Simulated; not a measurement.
Runs of the program on CsCaH3. The structure is cubic, space group Pm-3m (No. 221). The conventional cell has a = 4.621 Å, b = 4.621 Å, c = 4.621 Å, α = 90.00°, β = 90.00°, γ = 90.00°. Cs (site symmetry m-3m) is surrounded by 12 H at 3.27 Å. Ca (site symmetry m-3m) has 6 H at 2.31 Å as nearest neighbours. H (site symmetry 4/mmm) is surrounded by 2 Ca at 2.31 Å. The cell comes from a database or a generator and needn't be the stable form of this composition.

| cell | target pressure (GPa) | gap on the mesh (eV) | pressure (GPa) |
| --- | --- | --- | --- |
| relaxed to 2 GPa | 2 | (a) | 2.0 |
| relaxed to 20 GPa | 20 | 2.29 | 20.0 |
| relaxed to 30 GPa | 30 | 1.93 | 30.0 |
| relaxed to 10 GPa | 10 | (b) | 10.0 |
| relaxed to 5 GPa | 5 | 2.93 | 5.0 |
| relaxed | 0 | 3.16 | 0.0 |

Alike in all rows: task relaxation of cell and atoms; level PBE; potentials or basis built-in PAW; no spin polarisation; k mesh 6 × 6 × 6; cutoff (eV) 420; smearing fermi-dirac 0.05 eV.

Fill in the values left out.

(a) 3.07; (b) 2.70.

Caveats: the plane-wave basis is chosen anew once the cell has moved, so the energies of steps on either side of that aren't comparable; spin-orbit coupling is left out, which moves the levels of the heavy elements.

A k mesh can miss the band edges, and the runs leave out spin-orbit coupling on Cs.

Time and hardware: 6 timed runs behind this (PBE cell relaxation; inputs of 5 atoms) needed 0.92 to 3.5 s of wall time each (median 2.5 s), on 2 threads of AMD EPYC 9R45 (Zen 5). Launch command: `dft run input.yaml --threads 2 --pin off --max-ram 5632MiB --backend cpu --events-out ev --progress --plain --runs-dir out`. The hosts were shared with other jobs. The program was a development build.
